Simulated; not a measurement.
## TePt under changes of volume

One of the cells (22.651 Å³/atom); the others are scaled copies at fixed shape and fractional positions:

```
Pt Te
1.0
     1.98157    1.14406    6.66103
    -1.98157    1.14406    6.66103
     0.00000   -2.28812    6.66103
Pt Te
2 2
Cartesian
  0.0000 0.0000 2.5911
  0.0000 0.0000 17.3920
  0.0000 0.0000 8.0332
  0.0000 0.0000 11.9499
```

| Quantity | Value |
| --- | --- |
| Program | unnamed code |
| Functional | PBE |
| Potentials or basis | built-in PAW |
| Cutoff | 420 eV (not typed: the program's choice for these potentials) |
| k mesh | 8 × 8 × 8 |
| Occupations | fermi-dirac, width 0.05 eV |
| Spin | no spin polarisation |

| volume (Å³/atom) | energy over the lowest point (meV/atom) | pressure (GPa) | largest force (eV/Å) |
| --- | --- | --- | --- |
| 21.292 | 95.76 | 15.0 | 1.251 |
| 21.745 | 58.73 | 11.3 | 0.934 |
| 22.198 | 31.70 | 8.0 | 0.645 |
| 22.651 | ? | ? | ? |
| 23.104 | 3.27 | 2.4 | 0.140 |
| 23.557 | 0.00 | 0.0 | 0.104 |
| 24.010 | 2.94 | -2.0 | 0.279 |

Q: What does the run at 22.651 Å³/atom give?

A: Energy over the lowest point 13.55 meV/atom; pressure 5.0 GPa; largest force 0.381 eV/Å.

Worked out: A Birch-Murnaghan fit of order 3 (a polynomial in V^(-2/3)) to the other rows has its minimum at 23.56 Å³/atom with B0 = V·E''(V) = 114 GPa and B' = 5.2 at fixed shape and positions, which overstates the stiffness. It gives 13.55 meV/atom at 22.651 Å³/atom, against the run's 13.55, and -dE/dV = 5.0 GPa, against 5.0.

Energies are extrapolated to zero smearing.

Caveats: forces of over 1 eV/Å show positions far from the minimum, so gaps and moduli don't describe the material at rest (some runs).

Timing: 7 timed runs behind this (PBE single point; inputs of 4 atoms) took 11 to 19 s of wall time each (median 14 s), on one thread of Intel Xeon at 2.3 GHz. Launch command: `dft run input.yaml --threads 1 --pin off --max-ram 3584MiB --backend cpu --events-out ev --progress --plain --runs-dir out`. The hosts were shared with other jobs. The program was a development build.
